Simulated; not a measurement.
# BeTe (F-43m): equation of state

Aim: the bulk modulus of BeTe (F-43m) from energies at several volumes around the relaxed one.

The COD entry's cell or inner coordinates are ideal or old and differ from later refinements, so a difference from it is no clean test against experiment.

Computed with an electronic-structure code (DFT PBE, scalar-relativistic, plane waves, PAW, unless a step's input says otherwise).

## Step 1: The starting structure

Symmetry: F-43m, No. 216, cubic system. Conventional cell: a = 5.665 Å, b = 5.665 Å, c = 5.665 Å, α = 90.00°, β = 90.00°, γ = 90.00°. Be (site symmetry -43m) is surrounded by 4 Te at 2.45 Å. Around Te (site symmetry -43m) lie 4 Be at 2.45 Å.

Coordinates:

```
CELL_PARAMETERS angstrom
0.00000 2.83248 2.83248
2.83248 0.00000 2.83248
2.83248 2.83248 0.00000
ATOMIC_POSITIONS crystal
Be 0.00000 0.00000 0.00000
Te 0.75000 0.75000 0.75000
```

This cell comes from an earlier session at PBE: 22.725 Å³/atom at -0.04 GPa, on a 10×10×10 mesh.

Volume factors to run: 0.980, 1.020, 0.960, 1.040.

## Step 2: Scaling the volume by 0.980

Contents of input.yaml:

```yaml
crystal:
  lattice:
    - [0.0, 2.81347366, 2.81347366]
    - [2.81347366, 0.0, 2.81347366]
    - [2.81347366, 2.81347366, 0.0]
  atoms:
    - { symbol: Be, position: [0.0, 0.0, 0.0] }
    - { symbol: Te, position: [0.75, 0.75, 0.75] }
basis:
  ecutwfc: 420
  ecutrho_ratio: 4
kpoints:
  mp_grid: { grid: [10, 10, 10] }
hamiltonian:
  xc: pbe
scf:
  occupations: { method: gaussian, width: 0.05 }
output:
  forces: true
  stress: true
  eigenvalues: true
```

Launch:

```bash
dft run input.yaml --threads 4 --pin off --max-ram 7168MiB --backend cpu --events-out ev --progress --plain --runs-dir out
```

Further steps of the session: Volume × 1.020; Scaling the volume by 0.960; Scaling the volume by 1.040.

Before running it: what results should come out? Wanted: V0; B0; B0′; scatter of the fit.

As calculated:

```
          quantity           value
                V0  22.711 Å³/atom
                B0          56 GPa
               B0′             4.0
scatter of the fit  0.001 meV/atom
```

What this shows: The fitted minimum lies at 22.71 Å³/atom, and the bulk modulus is 56 GPa. One per cent of compression takes about 0.56 GPa. The gap on the mesh opens from 1.93 to 2.12 eV as the cell expands over this range. These are values at 0 K without zero-point motion.

Spin-orbit coupling is left out, though the cell holds Te; it can move the gap.

**Sources of the measured values.**

The cubic cell edge of zincblende BeTe is given as 5.627 Å, an experimental value quoted from earlier work [1], and as 5.626 Å in reference works [2, 3], one of which places it at room temperature [3]. Either serves to check a calculated lattice constant, though not at the level of the last digit. A compiled Be–Te bond length of 2.41 Å [4] is an old value, about 0.03 Å shorter than the cell edge implies, and the cell edge is the better reference.

Two experimental values of the absolute gap, 2.7 and 2.8 eV, are quoted from earlier work [1]. The gap is identified as indirect, with the conduction band minimum at X, on the strength of a band-structure calculation [1]. A calculation without spin-orbit coupling places the valence band maximum too low, and so overestimates this gap by roughly 0.3 eV relative to one that includes it.

Angle-resolved photoemission on a 100 nm film grown by molecular beam epitaxy on GaAs(100), with a Te-rich (2×1) surface, gives two energies relative to the valence band maximum. A peak near −1 eV is assigned, with the help of calculated spectra, to the split-off band close to Γ [1]; it approximates the spin-orbit splitting there. A non-dispersive peak at −5.5 eV is attributed to a high density of states near X in the lower valence bands [1], and is better compared with a density of states than with a single band energy.

Sources

[1] "The band structure of BeTe - a combined experimental and theoretical study" (1997, arXiv:cond-mat/9712266)
[2] a printed reference work, on cubic zinc sulfide structure type and related compounds
[3] a printed reference work, on general properties of tetrahedral semiconductors
[4] a printed reference work, on covalent radii and interatomic distances in crystals

Cost: 5 of the runs behind this (PBE single point; inputs of 2 atoms) took 0.81 to 8.2 s of wall time each (median 0.88 s), on 4 threads of Arm Neoverse V2. The hosts were shared with other jobs. The program was a development build.
